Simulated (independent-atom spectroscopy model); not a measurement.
Simulated for a thin specimen: atoms × partial cross section (first Born approximation, Dirac-Hartree-Slater continuum), single scattering, no white lines or giant resonances. The tabulated P 2p energy lies about 5 eV above that of elemental phosphorus, near the values of phosphates. Listed are K, p, d and f edges from 35 to 3200 eV; where a pair is split by more than 0.35 of the window only the lower edge is given, and overlap of windows is ignored. Conditions: 100 keV beam, collection semi-angle 20 mrad, window 200 eV.

Q: Every element of the compound shows at least one peak. Which elements are present, and in what ratio?

```
edge (eV)  relative intensity
      135               100.0
     1071                0.12
     2146               0.085
```

In this model the signal per atom, relative to the largest, is 1.00 for the peak at 135, 0.00581 for the peak at 1071.

A: NaP₅. Assignments: 135 P L2,3, 1071 Na K, 2146 P K. Intensity over signal per atom gives P 100.0/1.00 ≈ 100, Na 0.12/0.00581 ≈ 20, in the ratio 5 : 1.
